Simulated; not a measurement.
YNiC2:

```
CELL_PARAMETERS angstrom
3.61052 0.00000 0.00000
0.00000 2.24280 2.99123
0.00000 -2.24280 2.99123
ATOMIC_POSITIONS crystal
Y 0.00000 0.00314 0.00314
Ni 0.50000 0.61343 0.61343
C 0.50000 0.15059 0.45584
C 0.50000 0.45584 0.15059
```

The cell is a database's computed one.

Base run:

```yaml
Program: an electronic-structure code
Functional: BLYP
Potentials_or_basis: built-in PAW
Cutoff: 420 eV
Density_cutoff: 1680 eV
k_mesh: 7 × 8 × 8
Occupations: fermi-dirac, width 0.05 eV
Spin: collinear spin, ferromagnetic start
Starting_moments: "[0.0, 1.0, 0.0, 0.0] μB"
```

Its results: band gap on the k mesh none (metal or under the smearing width); pressure 8.2 GPa; net moment 0.00 μB per cell; largest force 0.277 eV/Å.

Question: The run is repeated on the same cell with these changes: functional from BLYP to LDA. What comes out?

Answer: Band gap on the k mesh none (metal or under the smearing width); pressure -8.3 GPa; net moment 0.00 μB per cell; largest force 0.110 eV/Å.

LDA binds more tightly than BLYP, so the same cell stands under less pressure.

Caveats: the PAW data sets come from PBE, with cores solved anew for the run's functional, which leaves a small shift of forces and pressure; the potentials were made for another functional, which shifts forces and pressure (some runs).

Not every run made on this cell is shown here.

Wall time of the runs with 4 atoms in the input: LDA band structure, 15 s on 2 threads of Intel Xeon 6975P-C (Granite Rapids); BLYP band structure, 29 s on 2 threads of Intel Xeon Platinum 8488C (Sapphire Rapids). Each time covers all that its run computed. The hosts were shared with other jobs. The program was a development build.
